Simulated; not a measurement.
# How the vibrations of Ir change with volume

Method: DFT PBEsol, scalar-relativistic, plane waves, PAW. Cutoff 420 eV, 20×20×20 k-points (Γ-centred), Fermi-Dirac smearing of 0.15 eV. No spin polarisation. Phonons by linear response, acoustic sum rule imposed.

The cell, relaxed at this level:
```
Ir
1.0
     0.00000    1.91613    1.91613
     1.91613    0.00000    1.91613
     1.91613    1.91613    0.00000
Ir
1
Direct
  0.00000 0.00000 0.00000
```

In a metal, frequencies depend on the k mesh and the smearing, soft modes most. Spin–orbit coupling is left out, which can shift energies with elements as heavy as these.

Cells at 0.98 and 1.02 times the equilibrium volume were relaxed in shape and atoms as far as symmetry leaves them free; γ = −d ln ν / d ln V, modes matched by rank. Linear response on a 2×2×2 q mesh; q in fractions of the reciprocal vectors.

(1) Give the frequencies (cm⁻¹) at the three volumes and the mode Grüneisen parameters.

(2) What pressures hold the two strained cells, and what bulk modulus follows?

Results:

(1)
```json
{"q": "0.00 0.00 -0.50", "0.98 V": "119", "V": "114", "1.02 V": "110", "γ": "2.05", "degeneracy": "2"}
{"q": "0.00 0.00 -0.50", "0.98 V": "212", "V": "200", "1.02 V": "188", "γ": "2.99", "degeneracy": "1"}
{"q": "0.00 -0.50 -0.50", "0.98 V": "154", "V": "146", "1.02 V": "139", "γ": "2.57", "degeneracy": "2"}
{"q": "0.00 -0.50 -0.50", "0.98 V": "203", "V": "191", "1.02 V": "180", "γ": "3.07", "degeneracy": "1"}
```

(2) 8.14 GPa at 0.98 V and -7.22 GPa at 1.02 V, so B = −dP/d ln V ≈ 384 GPa.

Cost: 6 runs of about 2.5 core-minutes in all, on Intel Xeon 6975P-C (Granite Rapids) (shared hosts).